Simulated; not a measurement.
# Cd2TeSe (P-4m2): equation of state

Aim: energy against volume of Cd2TeSe in PBE, for its equilibrium volume and stiffness.

All numbers are computed with an electronic-structure code; they aren't measurements. Logs are shortened: lines on timing, memory, paths and dates and some standing lists are left out, and cuts for length are marked.

### 1 The structure

The structure is tetragonal, space group P-4m2 (No. 115). Conventional cell: a = 4.500 Å, b = 4.500 Å, c = 6.326 Å, α = 90.00°, β = 90.00°, γ = 90.00°. Around Te (site symmetry -4m2) lie 4 Cd at 2.82 Å. Cd (site symmetry 2mm) has 2 Se at 2.69 Å and 2 Te at 2.82 Å as nearest neighbours. Around Se (site symmetry -4m2) lie 4 Cd at 2.69 Å.

The cell comes from a database or a generator and needn't be the stable form of this composition.

### 2 Single point, PBE, 30.10 Å³/atom (volume scaled by 0.94)

input.yaml

```yaml
crystal:
  lattice:
    - [4.4079929905, 0.0, 0.0]
    - [0.0, 4.4079929905, 0.0]
    - [0.0, 0.0, 6.1972862176]
  atoms:
    - { symbol: Te, position: [0.0, 0.0, 0.5] }
    - { symbol: Cd, position: [0.0, 0.5, 0.2323151] }
    - { symbol: Cd, position: [0.5, 0.0, 0.7676849] }
    - { symbol: Se, position: [0.5, 0.5, 0.0] }
hamiltonian:
  xc: pbe
  pseudopotentials: { kind: paw }
kpoints:
  mp_grid: { grid: [6, 6, 4] }
scf:
  occupations: { method: fermi_dirac, width: 0.05 }
output:
  forces: true
  stress: true
  eigenvalues: true
```

Potentials or basis: built-in PAW.

Launch:

```
$ dft run input.yaml --threads 2 --pin off --max-ram 5120MiB --backend cpu --events-out ev --progress --plain --runs-dir out
```

Output:

```text
Warning: RAYON_NUM_THREADS=2 ignored (pool sized by the plan → 2); use --threads N
Engine: dft, x86_64-unknown-linux-gnu
Pseudopotentials: kind: paw
Pseudopotential: Te, paw, valence charge 16, recommended cutoff 420 eV (normal), Te.paw
Pseudopotential: Cd, paw, valence charge 20, recommended cutoff 420 eV (normal), Cd.paw
Pseudopotential: Se, paw, valence charge 16, recommended cutoff 420 eV (normal), Se.paw
Functional definition: PBE
  parameter kappa = 0.804
  parameter beta = 0.06672455060314922
  exchange = pbe_x(kappa = kappa, mu = beta*pi^2/3)
  correlation = pbe_c(beta = beta)
Crystal: 4 atoms, lattice volume = 120.416 Å³
Basis set: ecut = 420 eV, 2397 PW (Γ), exchange–correlation on 60×60×90 points (8 copies of the dense FFT grid, shifted against one another)
Bands: 44, of which v1, the nominal top of the filled ones, is band 36 counted from 1 (35 counted from 0)
Symmetry: 8 space group operations
Space group: P-4m2 (ITA 115), of the structure as read, at distance tolerance 4.9e-5 Å
k-points: 30 of 144 (time reversal used)
Non-local potential: Te, projectors of the file, l = 0: 2, l = 1: 2, l = 2: 2, l = 3: 2
Non-local potential: Cd, projectors of the file, l = 0: 3, l = 1: 2, l = 2: 2, l = 3: 1
Non-local potential: Se, projectors of the file, l = 0: 2, l = 1: 2, l = 2: 3, l = 3: 1
PAW form: soft (Blöchl's): semilocal exchange-correlation on the pseudo side does not see the compensation charge
PAW one-centre angular grid: Te, 590 points (default); XC on 64 Gauss nodes
PAW one-centre angular grid: Cd, 590 points (default); XC on 64 Gauss nodes
PAW one-centre angular grid: Se, 590 points (default); XC on 64 Gauss nodes
Initial density: superposition of atomic densities (neutral atoms: chi_scale 0, normalization atom), corrected by the library's trained network
Initial wavefunctions: pseudopotential atomic-orbital guess
Functional: x = pbe(κ = 0.804, μ = 0.2195149727645171), c = pbe(β = 0.06672455060314922)
SCF iter   1: F=—  HF=-28959.938325 eV  |F-HF|=—  |Δ(HF+E_count)|=         —  Δρ=1.08e-3  dr2=2.86e-3  ethr=1.77e-3  ⟨swp⟩=7.7  Hψ=5310  notcnv=0  defer=9
preconditioner: auto → Resta (q_TF=auto, 2.504 Å⁻¹)  ε∞=3.9  [insulator: Δε(μ)=0.578 eV  Ē_g=11.894 eV  σ=0.050 eV  W_gap=0.99  n_scr=36 (ndim 8)  ℏωp=20.3 eV  f_vac=0.185  D(μ)=0.00/eV (n_scr^D=0)  ε∞_Penn≈3.9]
SCF iter   2: F=—  HF=-28959.938796 eV  |F-HF|=—  |Δ(HF+E_count)|=   4.71e-4  Δρ=6.24e-4  dr2=9.99e-4  ethr=3.97e-6  ⟨swp⟩=2.5  Hψ=2171  notcnv=0  defer=34
SCF iter   3: F=—  HF=-28959.938831 eV  |F-HF|=—  |Δ(HF+E_count)|=   3.49e-5  Δρ=3.31e-4  dr2=1.13e-4  ethr=1.39e-6  ⟨swp⟩=2.0  Hψ=1780  notcnv=0  defer=13
automatic band count: iteration 3 solves 43 bands in place of 44: the levels show a gap, and the empty bands left out lie too high to hold charge; the band table lists the bands solved (type scf.n_extra_bands for more)
SCF iter   4: F=—  HF=-28959.938848 eV  |F-HF|=—  |Δ(HF+E_count)|=   1.62e-5  Δρ=1.19e-4  dr2=2.75e-5  ethr=1.57e-7  ⟨swp⟩=2.3  Hψ=2166  notcnv=0  defer=13
SCF iter   5: F=—  HF=-28959.938778 eV  |F-HF|=—  |Δ(HF+E_count)|=   7.00e-5  Δρ=4.58e-5  dr2=3.97e-6  ethr=3.81e-8  ⟨swp⟩=2.0  Hψ=1739  notcnv=0  defer=13
SCF iter   6: F=—  HF=-28959.938783 eV  |F-HF|=—  |Δ(HF+E_count)|=   4.97e-6  Δρ=1.25e-5  dr2=2.22e-7  ethr=5.52e-9  ⟨swp⟩=2.0  Hψ=1929  notcnv=0  defer=13
SCF iter   7: F=-28959.938783 eV  HF=-28959.938783 eV  |F-HF|=5.63e-9  |Δ(HF+E_count)|=   4.35e-7  Δρ=4.32e-6  dr2=3.83e-8  ethr=1.39e-10  ⟨swp⟩=9.4  Hψ=5607  notcnv=0
SCF 1 converged in 7 iterations: F = -28959.938783 eV  dr2 = 3.83e-8
SCF converged after 7 iterations
Free energy (F): -28959.938783 eV
Harris-Foulkes:  -28959.938783 eV  (|F-HF|=5.63e-9)
Internal energy: -28959.938732 eV  (E = F + TS)
E sigma→0 (E₀):  -28959.938758 eV
Entropy (-TS):   -0.000051 eV (-0.013 meV/atom)
Fermi energy:    8.302797 eV
--- Per-component energies (eV) ---
  E_band       = -1654.012575
  E_kinetic    = 1311.045960
  E_local      = -11708.310253  (includes V_loc(G=0)·N_el)
  E_nonlocal   = -839.122562
  E_hartree    = 5735.350289
  E_xc         = -583.067948
  E_vxc        = -647.076810  (∫ρ·V_xc dr)
  E_paw        = -14740.293607  (= ΣΔE_a)
  E_vpaw       = -1241.247287  (= ΣTr[D̂ρ^β])
  E_aug_tail   = -0.000755  (compensation charges beyond the density's cutoff)
  E_ewald      = -8135.539856
  E_smearing   = -0.000051  (= −TS)
  E_closure    = -0.000000  (closes the sum)
  Σ components = -28959.938783   (vs F -28959.938783, Δ=0.00e0)
--- Forces (eV/Å), atoms counted from 1 ---
  atom   1  Te     0.00000000     0.00000000     0.00000000
  atom   2  Cd    -0.00000000     0.00000000    -0.02163152
  atom   3  Cd    -0.00000000     0.00000000     0.02163152
  atom   4  Se     0.00000000     0.00000000     0.00000000
  max |Σ_I F_I| component: 2.08e-17 eV/Å
--- Stress (GPa, compression-positive) ---
        4.319970       0.000000      -0.000000
        0.000000       4.319970       0.000000
       -0.000000       0.000000       4.302248
  P = ⅓ Tr σ = 4.3141 GPa (43.141 kbar)
--- Band table (eV; the first three rows and the last of 30) ---
  k-point 0: bands = ["-94.0421", "-94.0421", "-55.1220", "-55.1220", "-55.1112", "-55.1109", "-55.0932", "-55.0932", "-39.0400", "-39.0360", "-39.0225", "-39.0225", "-39.0137", "-27.9482", "-27.9482", "-27.9440", "-27.9304", "-27.9202", "-4.7529", "-2.9814", "-0.3040", "-0.3040", "-0.2966", "-0.1244", "-0.0743", "-0.0743", "0.0324", "0.0341", "0.0863", "0.5028", "3.6154", "5.8813", "5.8813", "7.9055", "7.9799", "7.9799", "8.5668", "10.8382", "11.0768", "13.1575", "13.1729", "13.1729", "16.4095"]
  k-point 1: bands = ["-94.0421", "-94.0421", "-55.1220", "-55.1220", "-55.1111", "-55.1109", "-55.0932", "-55.0932", "-39.0400", "-39.0360", "-39.0224", "-39.0224", "-39.0137", "-27.9482", "-27.9482", "-27.9440", "-27.9304", "-27.9202", "-4.7338", "-2.9950", "-0.2758", "-0.2758", "-0.2531", "-0.1139", "-0.1102", "-0.1102", "0.0228", "0.0395", "0.0808", "0.3018", "4.1091", "6.0822", "6.0822", "6.6522", "7.6342", "7.6342", "9.8807", "11.0369", "11.2742", "12.4776", "13.7051", "13.7051", "16.0837"]
  k-point 2: bands = ["-94.0421", "-94.0421", "-55.1220", "-55.1220", "-55.1111", "-55.1110", "-55.0932", "-55.0932", "-39.0400", "-39.0360", "-39.0224", "-39.0224", "-39.0137", "-27.9482", "-27.9482", "-27.9440", "-27.9304", "-27.9202", "-4.7141", "-3.0093", "-0.2215", "-0.2215", "-0.1722", "-0.1722", "-0.1405", "-0.1320", "0.0193", "0.0469", "0.0733", "0.0759", "5.0472", "5.4632", "6.4095", "6.4095", "7.1780", "7.1780", "11.0205", "11.1680", "11.5311", "11.7686", "14.7088", "14.7088", "15.1677"]
  k-point 29: bands = ["-94.0421", "-94.0421", "-55.1221", "-55.1221", "-55.1110", "-55.1110", "-55.0934", "-55.0932", "-39.0399", "-39.0360", "-39.0225", "-39.0225", "-39.0137", "-27.9485", "-27.9485", "-27.9433", "-27.9289", "-27.9206", "-4.4849", "-2.7041", "-0.1746", "-0.1427", "-0.1427", "-0.0829", "0.0029", "0.0029", "0.0366", "0.0366", "0.4848", "0.7301", "3.6764", "3.6764", "5.4897", "5.5423", "5.5423", "5.6848", "12.5613", "12.5613", "12.6222", "13.1139", "13.9009", "14.0702", "15.0056"]
```

Run time: 5.5 s. Hardware: 2 threads of Intel Xeon Platinum 8488C (Sapphire Rapids), shared host; peak memory 0.56 GiB.

Results:

* Free energy: -28959.9388 eV
* Pressure: 4.3 GPa
* Largest force: 0.022 eV/Å
* Band gap on the k mesh: 0.59 eV, direct

Caveat: spin-orbit coupling is left out, which moves the levels of the heavy elements.

### 3 Single point, PBE, 30.74 Å³/atom (volume scaled by 0.96)

Edit input.yaml of step 2 so:

```diff
@@ -2,5 +2,5 @@
   lattice:
-    - [4.4079929905, 0.0, 0.0]
-    - [0.0, 4.4079929905, 0.0]
-    - [0.0, 0.0, 6.1972862176]
+    - [4.4390362174, 0.0, 0.0]
+    - [0.0, 4.4390362174, 0.0]
+    - [0.0, 0.0, 6.2409305162]
   atoms:
```

Potentials or basis: built-in PAW.

Launch:

```
$ dft run input.yaml --threads 2 --pin off --max-ram 5120MiB --backend cpu --events-out ev --progress --plain --runs-dir out
```

Wall time 5 s (2 threads of Intel Xeon Platinum 8488C (Sapphire Rapids), shared host); peak memory 0.56 GiB.

The run converged. Its results:

```yaml
Free_energy: -28959.9981 eV
Pressure: 3.1 GPa
Largest_force: 0.009 eV/Å
Band_gap_on_the_k_mesh: 0.54 eV, direct
```

Caveat: spin-orbit coupling is left out, which moves the levels of the heavy elements.

### 4 Single point, PBE, 31.38 Å³/atom (volume scaled by 0.98)

Edit input.yaml of step 3 so:

```diff
@@ -2,5 +2,5 @@
   lattice:
-    - [4.4390362174, 0.0, 0.0]
-    - [0.0, 4.4390362174, 0.0]
-    - [0.0, 0.0, 6.2409305162]
+    - [4.4696512277, 0.0, 0.0]
+    - [0.0, 4.4696512277, 0.0]
+    - [0.0, 0.0, 6.2839727765]
   atoms:
```

Launch:

```
$ dft run input.yaml --threads 2 --pin off --max-ram 5120MiB --backend cpu --events-out ev --progress --plain --runs-dir out
```

Wall time 5.9 s (2 threads of Intel Xeon Platinum 8488C (Sapphire Rapids), shared host); peak memory 0.56 GiB.

The run converged. Its results:

```
Free energy            : -28960.0395 eV
Pressure               : 2.1 GPa
Band gap on the k mesh : 0.50 eV, direct
```

Caveat: spin-orbit coupling is left out, which moves the levels of the heavy elements.

### 5 Single point, PBE, 32.03 Å³/atom

Edit input.yaml of step 4 so:

```diff
@@ -2,5 +2,5 @@
   lattice:
-    - [4.4696512277, 0.0, 0.0]
-    - [0.0, 4.4696512277, 0.0]
-    - [0.0, 0.0, 6.2839727765]
+    - [4.49985249, 0.0, 0.0]
+    - [0.0, 4.49985249, 0.0]
+    - [0.0, 0.0, 6.32643334]
   atoms:
@@ -21 +21,5 @@
   eigenvalues: true
+  write_density: true
+  write_potential: true
+  elf: true
+  volumetric_format: npy
```

Launch:

```
$ dft run input.yaml --threads 2 --pin off --max-ram 5120MiB --backend cpu --events-out ev --progress --plain --runs-dir out
```

Wall time 8.6 s (2 threads of Intel Xeon Platinum 8488C (Sapphire Rapids), shared host); peak memory 0.57 GiB.

The run converged. Its results:

| Item | Value |
| --- | --- |
| Free energy | -28960.0650 eV |
| Pressure | 1.1 GPa |
| Largest force | 0.012 eV/Å |
| Band gap on the k mesh | 0.46 eV, direct |

Caveat: spin-orbit coupling is left out, which moves the levels of the heavy elements.

### 6 Single point, PBE, 32.67 Å³/atom (volume scaled by 1.02)

Edit input.yaml of step 5 so:

```diff
@@ -2,5 +2,5 @@
   lattice:
-    - [4.49985249, 0.0, 0.0]
-    - [0.0, 4.49985249, 0.0]
-    - [0.0, 0.0, 6.32643334]
+    - [4.5296537061, 0.0, 0.0]
+    - [0.0, 4.5296537061, 0.0]
+    - [0.0, 0.0, 6.3683314706]
   atoms:
@@ -21,5 +21 @@
   eigenvalues: true
-  write_density: true
-  write_potential: true
-  elf: true
-  volumetric_format: npy
```

Potentials or basis: built-in PAW.

Launch:

```
$ dft run input.yaml --threads 2 --pin off --max-ram 5120MiB --backend cpu --events-out ev --progress --plain --runs-dir out
```

Output:

```text
Warning: RAYON_NUM_THREADS=2 ignored (pool sized by the plan → 2); use --threads N
[... 10 set-up lines as earlier in the session ...]
Crystal: 4 atoms, lattice volume = 130.664 Å³
[... 45 lines left out ...]
  E_smearing   = -0.000228  (= −TS)
  E_closure    = 0.000000  (closes the sum)
  Σ components = -28960.076060   (vs F -28960.076060, Δ=0.00e0)
--- Forces (eV/Å), atoms counted from 1 ---
  atom   1  Te     0.00000000     0.00000000     0.00000000
  atom   2  Cd    -0.00000000     0.00000000     0.02088513
  atom   3  Cd    -0.00000000     0.00000000    -0.02088513
  atom   4  Se     0.00000000     0.00000000     0.00000000
  max |Σ_I F_I| component: 1.91e-17 eV/Å
--- Stress (GPa, compression-positive) ---
        0.269139       0.000000      -0.000000
        0.000000       0.269139       0.000000
       -0.000000       0.000000       0.293432
  P = ⅓ Tr σ = 0.2772 GPa (2.772 kbar)
--- Band table (eV; the first three rows and the last of 30) ---
  k-point 0: bands = ["-95.0249", "-95.0249", "-56.1026", "-56.1026", "-56.0924", "-56.0922", "-56.0756", "-56.0756", "-40.0100", "-40.0071", "-39.9931", "-39.9931", "-39.9854", "-28.9451", "-28.9451", "-28.9437", "-28.9284", "-28.9214", "-5.4848", "-3.7457", "-1.1914", "-1.1914", "-1.1848", "-1.0384", "-1.0128", "-1.0128", "-0.9275", "-0.9247", "-0.8836", "-0.5400", "2.8390", "5.0038", "5.0038", "6.7546", "6.8245", "6.8245", "7.2369", "9.8154", "9.8879", "12.0218", "12.0370", "12.0370", "15.0568"]
  k-point 1: bands = ["-95.0249", "-95.0249", "-56.1026", "-56.1026", "-56.0924", "-56.0923", "-56.0756", "-56.0756", "-40.0100", "-40.0071", "-39.9931", "-39.9931", "-39.9854", "-28.9451", "-28.9451", "-28.9437", "-28.9284", "-28.9214", "-5.4716", "-3.7543", "-1.1690", "-1.1690", "-1.1429", "-1.0404", "-1.0404", "-1.0294", "-0.9345", "-0.9204", "-0.8879", "-0.6908", "3.2469", "5.1767", "5.1767", "5.5304", "6.5359", "6.5359", "8.5452", "9.9413", "10.0700", "11.3796", "12.5061", "12.5061", "14.6410"]
  k-point 2: bands = ["-95.0249", "-95.0249", "-56.1026", "-56.1026", "-56.0923", "-56.0923", "-56.0756", "-56.0756", "-40.0100", "-40.0071", "-39.9931", "-39.9931", "-39.9854", "-28.9451", "-28.9451", "-28.9437", "-28.9284", "-28.9214", "-5.4582", "-3.7633", "-1.1254", "-1.1254", "-1.0890", "-1.0890", "-1.0419", "-1.0368", "-0.9311", "-0.9144", "-0.8940", "-0.8840", "4.0596", "4.4410", "5.4536", "5.4536", "6.1536", "6.1536", "9.7388", "9.7853", "10.4096", "10.6792", "13.3937", "13.3937", "13.9645"]
  k-point 29: bands = ["-95.0249", "-95.0249", "-56.1027", "-56.1026", "-56.0923", "-56.0923", "-56.0757", "-56.0756", "-40.0099", "-40.0071", "-39.9932", "-39.9932", "-39.9854", "-28.9453", "-28.9453", "-28.9433", "-28.9274", "-28.9217", "-5.2715", "-3.5102", "-1.0959", "-1.0590", "-1.0590", "-1.0161", "-0.9489", "-0.9489", "-0.9208", "-0.9208", "-0.5647", "-0.3639", "2.9056", "2.9056", "4.6907", "4.6952", "4.6952", "4.8610", "11.1073", "11.1073", "11.5207", "11.9248", "12.6192", "12.7725", "13.8417"]
```

It took 6 s on 2 threads of Intel Xeon Platinum 8488C (Sapphire Rapids), shared host; peak memory 0.57 GiB.

What came out:

| Property | Result |
| --- | --- |
| Free energy | -28960.0761 eV |
| Pressure | 0.3 GPa |
| Largest force | 0.021 eV/Å |
| Band gap on the k mesh | 0.41 eV, direct |

Caveat: spin-orbit coupling is left out, which moves the levels of the heavy elements.

### 7 Single point, PBE, 33.31 Å³/atom (volume scaled by 1.04)

Edit input.yaml of step 6 so:

```diff
@@ -2,5 +2,5 @@
   lattice:
-    - [4.5296537061, 0.0, 0.0]
-    - [0.0, 4.5296537061, 0.0]
-    - [0.0, 0.0, 6.3683314706]
+    - [4.559067866, 0.0, 0.0]
+    - [0.0, 4.559067866, 0.0]
+    - [0.0, 0.0, 6.4096854311]
   atoms:
```

Launch:

```
$ dft run input.yaml --threads 2 --pin off --max-ram 5120MiB --backend cpu --events-out ev --progress --plain --runs-dir out
```

Wall time 6.5 s (2 threads of Intel Xeon Platinum 8488C (Sapphire Rapids), shared host); peak memory 0.56 GiB.

It converged, with:

```yaml
Free_energy: -28960.0743 eV
Pressure: -0.5 GPa
Largest_force: 0.029 eV/Å
Band_gap_on_the_k_mesh: 0.37 eV, direct
```

Caveat: spin-orbit coupling is left out, which moves the levels of the heavy elements.

### 8 Single point, PBE, 33.95 Å³/atom (volume scaled by 1.06)

Edit input.yaml of step 7 so:

```diff
@@ -2,5 +2,5 @@
   lattice:
-    - [4.559067866, 0.0, 0.0]
-    - [0.0, 4.559067866, 0.0]
-    - [0.0, 0.0, 6.4096854311]
+    - [4.5881072978, 0.0, 0.0]
+    - [0.0, 4.5881072978, 0.0]
+    - [0.0, 0.0, 6.4505125537]
   atoms:
```

Launch:

```
$ dft run input.yaml --threads 2 --pin off --max-ram 5120MiB --backend cpu --events-out ev --progress --plain --runs-dir out
```

It took 5.5 s on 2 threads of Intel Xeon Platinum 8488C (Sapphire Rapids), shared host; peak memory 0.59 GiB.

Results (log left out):

- Free energy: -28960.0611 eV
- Pressure: -1.2 GPa
- Largest force: 0.036 eV/Å
- Band gap on the k mesh: 0.33 eV, direct

Caveat: spin-orbit coupling is left out, which moves the levels of the heavy elements.

### 9 Equation of state, PBE

Potentials or basis: built-in PAW.

No new run: the results of the series are fitted here.

What came out:

| Property | Result |
| --- | --- |
| Equilibrium volume | 32.89 Å³/atom |
| Bulk modulus at fixed shape and positions | 40 GPa |
| Pressure derivative of the bulk modulus | 4.7 |

Energy against volume, from the lowest point:
| volume (Å³/atom) | energy (meV/atom) |
| --- | --- |
| 30.104 | 34.32 |
| 30.744 | 19.48 |
| 31.385 | 9.13 |
| 32.025 | 2.78 |
| 32.666 | 0.00 |
| 33.306 | 0.44 |
| 33.947 | 3.73 |

Caveat: the cell was scaled at fixed shape and fractional positions, which overstates the stiffness of a crystal with free parameters, most of all of layers and chains.
